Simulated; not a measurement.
Space group R3m:H (No. 160). a = 3.003 Å, b = 3.003 Å, c = 17.340 Å, α = 90.00°, β = 90.00°, γ = 120.00°
```tsv
atom	site	symmetry	x	y	z
Al	3a	3m	0.0000	0.0000	0.1930
Al	3a	3m	0.6667	0.3333	0.0267
O	3a	3m	0.0000	0.0000	0.0281
O	3a	3m	0.3333	0.6667	0.2488
O	3a	3m	0.6667	0.3333	0.1398
```

Equation of state of this Al2O3 structure (not necessarily the ground state), with shape and atoms relaxed at each volume where symmetry leaves them free. Theory: DFT r2SCAN, scalar-relativistic, plane waves, PAW.

Cutoff 500 eV; k points 12×12×12 on the computed 5-atom cell (Γ-centred); Gaussian smearing, width 0.02 eV; no spin polarisation.

```tsv
V (Å³/atom)	E − E(largest V) (meV/atom)	P (GPa)	gap on mesh (eV)
7.944	95.34	38.39	6.23
8.214	40.75	26.51	5.92
8.485	4.79	16.30	5.62
8.756	-15.17	7.54	5.34
9.027	-21.38	0.00	5.07
9.298	-15.76	-6.48	4.80
9.568	0.00	-12.03	4.55
```

**Question.** Fit a third-order Birch–Murnaghan equation to E(V).

**Answer.** V0 = 9.03 Å³/atom, B0 = 233 GPa, B0' = 4.0.

This form isn't the usual stable structure of the compound.

Wall-clock times with 5 atoms in the input, where recorded: r2SCAN fixed-volume relaxation (4 runs), 1.9 to 3.3 min each; r2SCAN cell relaxation, 4.1 min. They ran on one thread of Intel Xeon at 2.7 GHz. This isn't a like-for-like benchmark. The hosts were shared with other jobs. The program was a development build.
